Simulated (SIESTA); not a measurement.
AlAs under changes of volume

One of the cells (18.577 Å³/atom); the others are scaled copies at fixed shape and fractional positions:

```
As Al
1.0
     0.00000    2.64846    2.64846
     2.64846    0.00000    2.64846
     2.64846    2.64846    0.00000
As Al
1 1
Direct
  0.00000 0.00000 0.00000
  0.50000 0.50000 0.50000
```

Measurements of this composition are mostly on another form, of space group No. 216.

* Program: SIESTA 5.4.2
* Functional: PBEsol
* Potentials or basis: PseudoDojo 0.4 standard (PBEsol files)
* Basis: DZP (energy shift 0.003 Ry; two zetas on semicore shells)
* Grid cutoff: 500 Ry
* Energy shift: 0.003 Ry
* k mesh: 9 × 9 × 9
* Occupations: fermi-dirac, width 0.05 eV
* Spin: no spin polarisation

| volume (Å³/atom) | energy over the lowest point (meV/atom) | pressure (GPa) |
| --- | --- | --- |
| 17.462 | ? | ? |
| 17.834 | 3.52 | 2.5 |
| 18.206 | 0.00 | 0.6 |
| 18.577 | 0.70 | -1.0 |
| 18.949 | 5.23 | -2.6 |
| 19.320 | 13.08 | -4.0 |
| 19.692 | 24.00 | -5.2 |

Problem. What does the run at 17.462 Å³/atom give?

Solution. Energy over the lowest point 11.67 meV/atom; pressure 4.7 GPa.

Worked out: A Birch-Murnaghan fit of order 3 (a polynomial in V^(-2/3)) to the other rows has its minimum at 18.32 Å³/atom with B0 = V·E''(V) = 87 GPa and B' = 4.6. It gives 11.81 meV/atom at 17.462 Å³/atom, against the run's 11.67, and -dE/dV = 4.7 GPa, against 4.7.

Energies are extrapolated to zero smearing.

Caveats: the basis of atomic orbitals isn't converged, which shifts pressures, moduli and gaps.

Run times: 7 timed runs behind this (PBEsol single point; inputs of 2 atoms) took 46 to 60 s of wall time each (median 55 s), on one thread of Arm Neoverse V2. Launch command of the longest: `siesta AlAs.fdf > AlAs.out 2>&1`. The hosts were shared with other jobs, which can slow a run.
